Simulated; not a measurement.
## What is wrong with this input? (FeCo$_{3}$)

Someone meant to compute FeCo$_{3}$ with PBEsol, plane waves and PAW and wrote this input.

```yaml
crystal:
  lattice:
    - [2.46601, 0.0, 0.0]
    - [0.0, 2.46601, 0.0]
    - [0.0, 0.0, 7.063459]
  atoms:
    - { symbol: Fe, position: [0.0, 0.0, 0.0] }
    - { symbol: Co, position: [0.5, 0.5, 0.745404] }
    - { symbol: Co, position: [0.0, 0.0, 0.5] }
    - { symbol: Co, position: [0.5, 0.5, 0.254596] }
basis:
  ecutwfc: 420
kpoints:
  mp_grid: { grid: [16, 16, 6] }
hamiltonian:
  xc: pbesol
scf:
  occupations: { method: gaussian, width: 0.1 }
output:
  forces: true
  stress: true
  eigenvalues: true
```

Command:

```bash
dft run input.yaml --threads 1 --pin off --max-ram 2560MiB --backend cpu --events-out ev --progress --plain --runs-dir out
```

The program printed (HF is the Harris–Foulkes energy, dr2 the density residual in eV):

```text
Pseudopotential: Co, paw, valence charge 17, recommended cutoff 420 eV (normal)
Crystal: 4 atoms, lattice volume = 42.954 Å³
Basis set: ecut = 420 eV, 807 PW (Γ), exchange–correlation on 36×36×96 points (8 copies of the dense FFT grid, shifted against one another)
Bands: 41, of which v1, the nominal top of the filled ones, is band 34 counted from 1 (33 counted from 0)
Symmetry: 16 space group operations
Space group: P4/mmm (ITA 123), of the structure as read, at distance tolerance 3.5e-5 Å
k-points: 180 of 1536
PAW frozen core: Fe, regenerated for the run's functional, and the local potential with it (the file was generated under x = pbe(κ = 0.804, μ = 0.2195), c = pbe(β = 0.0667))
PAW frozen core: Co, regenerated for the run's functional, and the local potential with it (the file was generated under x = pbe(κ = 0.804, μ = 0.2195), c = pbe(β = 0.0667))
Initial density: superposition of atomic densities, corrected by the library's trained network
SCF iter   1: HF=-19727.123333 eV  Δρ=3.07e-2  dr2=3.64e-1
SCF iter   2: HF=-19727.097403 eV  Δρ=8.50e-3  dr2=5.23e-2
SCF iter   3: HF=-19727.095394 eV  Δρ=2.64e-3  dr2=8.07e-3
SCF iter   4: HF=-19727.095065 eV  Δρ=6.14e-4  dr2=3.11e-4
SCF iter   5: HF=-19727.095085 eV  Δρ=2.36e-4  dr2=1.41e-5
SCF iter   6: HF=-19727.095067 eV  Δρ=1.40e-4  dr2=1.15e-5
SCF iter   7: HF=-19727.095067 eV  Δρ=4.87e-5  dr2=2.74e-6
SCF iter   8: F=-19727.095067 eV  HF=-19727.095067 eV  Δρ=1.24e-5  dr2=9.53e-8
SCF 1 converged in 8 iterations: F = -19727.095067 eV  dr2 = 9.53e-8
SCF converged after 8 iterations
Free energy (F): -19727.095067 eV
E sigma→0 (E₀):  -19727.075048 eV
Entropy (-TS):   -0.040038 eV (-10.009 meV/atom)
Fermi energy:    18.885952 eV
--- Forces (eV/Å), atoms counted from 1 ---
  atom   1  Fe     0.00000000     0.00000000     0.00000000
  atom   2  Co     0.00000000     0.00000000     0.62727337
  atom   3  Co    -0.00000000    -0.00000000     0.00000000
  atom   4  Co     0.00000000     0.00000000    -0.62727337
--- Stress (GPa, compression-positive) ---
      -19.982609       0.000000       0.000000
        0.000000     -19.982609       0.000000
        0.000000       0.000000     -21.852175
  P = ⅓ Tr σ = -20.6058 GPa (-206.058 kbar)
```

Problem. The run finished without an error. What is wrong all the same?

Solution. The fault is no spin polarisation on a magnet. Without spin the run can't find the magnetic state. The cure is spin polarisation with moments.

Fix:

```diff
 crystal:
   atoms:
-    - { symbol: Fe, position: [0.0, 0.0, 0.0] }
-    - { symbol: Co, position: [0.5, 0.5, 0.745404] }
-    - { symbol: Co, position: [0.0, 0.0, 0.5] }
-    - { symbol: Co, position: [0.5, 0.5, 0.254596] }
+    - { symbol: Fe, position: [0.0, 0.0, 0.0], spin: 2.76 }
+    - { symbol: Co, position: [0.5, 0.5, 0.745404], spin: 1.86 }
+    - { symbol: Co, position: [0.0, 0.0, 0.5], spin: 1.91 }
+    - { symbol: Co, position: [0.5, 0.5, 0.254596], spin: 1.86 }
+magnetization:
+  spin_polarized: true
```

Result of the mended run: site moments (μB) Fe +2.43, Co +1.66 (×2), Co +1.73, no gap. The faulty run's energy lay 152 meV per atom higher.

The mended run took 39 s on 1 thread of Intel(R) Xeon(R) 6975P-C (Granite Rapids), with other jobs on the host, peak memory 0.88 GiB.